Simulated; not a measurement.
HfCo (Pm-3m); volume scaled by 0.86.

```
Hf Co
1.0
     3.00886    0.00000    0.00000
     0.00000    3.00886    0.00000
     0.00000    0.00000    3.00886
Hf Co
1 1
Direct
  0.50000 0.50000 0.50000
  0.00000 0.00000 0.00000
```

The reference geometry is a structure as deposited in COD; nothing is relaxed.

Functional, mesh and filling: PBE, 9×9×9 k mesh, Fermi–Dirac smearing of 0.05 eV. PAW means the program on its default frozen-core files. Site moments are integrated in spheres about the atoms. Start moments (μB): Co2 2.

Iteration by iteration:

```
iteration  Harris–Foulkes energy less the last (meV)  density residual (eV)  M (μB)  ∫|m| (μB)
        1                                    587.958                1.4e+00  0.9207     1.1502
        2                                   1157.404                4.9e-01  0.9028     1.1123
        3                                    368.130                8.6e-02  0.8711     1.0458
        4                                     32.158                1.5e-01  0.6316     0.7885
        5                                      4.236                2.5e-03  0.4966     0.6437
        6                                     29.452                9.9e-02  0.3965     0.4931
        7                                      0.417                3.8e-04  0.3950     0.5032
        8                                      0.152                6.6e-03  0.3368     0.4054
        9                                      0.038                3.3e-04  0.3402     0.4104
       10                                      0.003                2.2e-05  0.3463     0.4183
       11                                      0.000                2.7e-06  0.3458     0.4163
       12                                      0.000                1.3e-07  0.3458     0.4158
       13                                      0.000                2.4e-08  0.3458     0.4156
       14                                      0.000                8.1e-09  0.3458     0.4156
```

Site moments (μB): Hf1 -0.01, Co2 0.38. Cell moment 0.35 μB.

Spin–orbit coupling is left out although heavy atoms are present. These are results for the start and cell typed. The real compound can order otherwise, in a larger cell, or not at all, since semilocal functionals at zero temperature often overstate magnetism.

Cost: the run behind this (2 atoms in its input) took 7.4 s on one thread of Arm Neoverse V1, with a peak memory of 0.34 GiB. Command: `dft run input.yaml --threads 1 --pin off --max-ram 3072MiB --backend cpu --events-out ev --progress --plain --runs-dir out`. The host was shared, and the program was a development build.
